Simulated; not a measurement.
The system is CaHI.

```xyz
6
Lattice="4.0710 0.0000 0.0000 0.0000 4.0710 0.0000 0.0000 0.0000 8.9410" Properties=species:S:1:pos:R:3 pbc="T T T"
I     2.0355    0.0000    2.9058
I     0.0000    2.0355    6.0352
Ca    2.0355    0.0000    7.5104
Ca    0.0000    2.0355    1.4306
H     2.0355    2.0355    0.0000
H     0.0000    0.0000    0.0000
```

Base run:

- Program: an electronic-structure code
- Functional: PBE
- Potentials or basis: built-in PAW
- Cutoff: 420 eV (not typed: the program's choice for these potentials)
- k mesh: 7 × 7 × 3
- Occupations: fermi-dirac, width 0.05 eV
- Spin: no spin polarisation

Its results: band gap on the k mesh 3.36 eV, indirect (least direct gap 3.39 eV); pressure -1.1 GPa; largest force 0.916 eV/Å.

Task: The run is repeated on the same cell with these changes: functional from PBE to PBEsol. What comes out?

Result: Band gap on the k mesh 3.25 eV, indirect (least direct gap 3.28 eV); pressure -2.8 GPa; largest force 0.854 eV/Å.

PBEsol binds more tightly than PBE, so the same cell stands under less pressure.

Caveats: spin-orbit coupling is left out, which moves the levels of the heavy elements; the PAW data sets come from PBE, with cores solved anew for the run's functional, which leaves a small shift of forces and pressure (some runs).

A k mesh can miss the band edges.

Wall time of the runs with 6 atoms in the input: PBEsol band structure, 27 s; PBE band structure, 32 s. They ran on 2 threads of Intel Xeon at 2.5 GHz (Skylake/Cascade Lake). Launch command: `dft run input.yaml --threads 2 --pin off --max-ram 5632MiB --backend cpu --events-out ev --progress --plain --runs-dir out`. This isn't a like-for-like benchmark. The hosts were shared, and the program was a development build.
